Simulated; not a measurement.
Theory: DFT r2SCAN, scalar-relativistic, plane waves, PAW.

Structure of ScCuS2:

```xyz
4
Lattice="3.7338 0.0000 0.0000 -1.8669 3.2335 0.0000 0.0000 0.0000 5.9979" Properties=species:S:1:pos:R:3 pbc="T T T"
Sc    0.0000    0.0000    0.0137
Cu    0.0000    2.1557    2.4064
S     0.0000    2.1557    4.6661
S     1.8669    1.0778    1.5675
```

Plane waves to 500 eV, a k mesh through Γ of 9×9×6 on the computed 4-atom cell and Gaussian smearing (0.02 eV); no spin polarisation.

Levels along Γ–M–K–Γ–A–L–H–A | L–M | H–K, in eV from a zero inside the gap, sorted by energy at each point. Points in fractions of the primitive reciprocal vectors: Γ (0.000 0.000 0.000), M (0.500 0.000 0.000), K (0.333 0.333 0.000), A (0.000 0.000 0.500), L (0.500 0.000 0.500), H (0.333 0.333 0.500).
| point | k (1/Å, with 2π) | band 18 | band 19 | band 20 | band 21 | band 22 | band 23 | band 24 |
| --- | --- | --- | --- | --- | --- | --- | --- | --- |
| Γ | 0.000 | -2.70 | -0.70 | -0.56 | -0.56 | 1.19 | 1.19 | 1.31 |
| - | 0.486 | -2.61 | -2.02 | -1.35 | -1.17 | 0.97 | 1.77 | 1.86 |
| M | 0.972 | -2.59 | -2.57 | -2.35 | -1.87 | 0.82 | 2.26 | 2.38 |
| - | 1.252 | -2.62 | -2.44 | -2.33 | -1.70 | 1.29 | 2.08 | 2.25 |
| K | 1.532 | -2.61 | -2.50 | -2.06 | -1.82 | 1.59 | 2.01 | 2.23 |
| - | 2.093 | -2.65 | -2.16 | -1.73 | -1.09 | 1.19 | 1.73 | 2.13 |
| Γ | 2.654 | -2.70 | -0.70 | -0.56 | -0.56 | 1.19 | 1.19 | 1.31 |
| - | 2.916 | -2.58 | -1.32 | -0.79 | -0.79 | 1.15 | 1.15 | 1.48 |
| A | 3.178 | -2.43 | -1.77 | -1.04 | -1.04 | 1.13 | 1.13 | 1.55 |
| - | 3.664 | -2.61 | -1.96 | -1.61 | -1.39 | 0.91 | 1.91 | 2.06 |
| L | 4.150 | -2.71 | -2.44 | -1.52 | -1.46 | 0.53 | 2.21 | 2.36 |
| - | 4.430 | -2.72 | -2.28 | -1.87 | -1.59 | 0.96 | 2.10 | 2.17 |
| H | 4.711 | -2.72 | -2.13 | -1.94 | -1.92 | 1.61 | 1.68 | 1.98 |
| - | 5.272 | -2.52 | -2.08 | -1.68 | -1.53 | 1.33 | 1.47 | 2.23 |
| A | 5.832 | -2.43 | -1.77 | -1.04 | -1.04 | 1.13 | 1.13 | 1.55 |
| L | 5.832 | -2.71 | -2.44 | -1.52 | -1.46 | 0.53 | 2.21 | 2.36 |
| - | 6.094 | -2.66 | -2.47 | -1.99 | -1.68 | 0.72 | 2.24 | 2.37 |
| M | 6.356 | -2.59 | -2.57 | -2.35 | -1.87 | 0.82 | 2.26 | 2.38 |
| H | 6.356 | -2.72 | -2.13 | -1.94 | -1.92 | 1.61 | 1.68 | 1.98 |
| - | 6.618 | -2.61 | -2.28 | -2.00 | -1.98 | 1.64 | 1.88 | 1.99 |
| K | 6.880 | -2.61 | -2.50 | -2.06 | -1.82 | 1.59 | 2.01 | 2.23 |

Cost: 1 run of about 2.3 core-minutes, on Arm Neoverse V2 (shared hosts).